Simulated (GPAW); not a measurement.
NiO2:

```
Ni O
1.0
     2.79878    0.00000    0.00000
    -1.39939    2.42382    0.00000
     0.00000    0.00000    4.61827
Ni O
1 2
Direct
  0.00000 0.00000 0.50000
  0.33333 0.66667 0.29396
  0.66667 0.33333 0.70604
```

The cell comes from a database or a generator and needn't be the stable form of this composition.

Base run:

```yaml
Program: GPAW 26.7.0
Functional: PBE
Potentials_or_basis: GPAW PAW data sets (gpaw-data 1.2.1)
Cutoff: 800 eV
Basis: pw
k_mesh: 7 × 7 × 4
Occupations: fermi-dirac, width 0.05 eV
Spin: collinear spin, ferromagnetic start
Starting_moments: "[1.0, 0.0, 0.0] μB"
```

Its results: band gap on the k mesh 1.00 eV, indirect (least direct gap 1.30 eV); pressure 6.9 GPa; net moment 0.00 μB per cell; largest force 0.261 eV/Å.

Question: After a change of settings the same cell gave: band gap on the k mesh 1.43 eV, indirect (least direct gap 1.69 eV); pressure -1.6 GPa; net moment 0.00 μB per cell; largest force 0.143 eV/Å. Which change was it?
A. functional from PBE to r2SCAN
B. functional from PBE to PBEsol; potentials or basis from GPAW PAW data sets (gpaw-data 1.2.1) to PAW data sets generated in the run's folder for this functional
C. functional from PBE to LDA; potentials or basis from GPAW PAW data sets (gpaw-data 1.2.1) to the program's PAW data sets (release 1.2.1) made for this functional

Answer: A.

r2SCAN gives the wider gap, since meta-GGAs in the generalised Kohn-Sham scheme recover part of the derivative discontinuity.

Caveats: the stock nickel data set gives pressures a few GPa off other programs; the run has no moments, though such compounds are often magnetic; a magnetic state may lie lower; the PAW data sets were made with another functional, which shifts forces and pressure a little (some runs).

Wall times with 3 atoms in the input: PBE band structure, 2.2 min; LDA band structure, 2.2 min; PBEsol band structure, 2.4 min; r2SCAN band structure, 5.9 min. They ran on one thread of Intel Xeon at 2.7 GHz. Each time covers all that its run computed. The hosts were shared, so the times are rough.
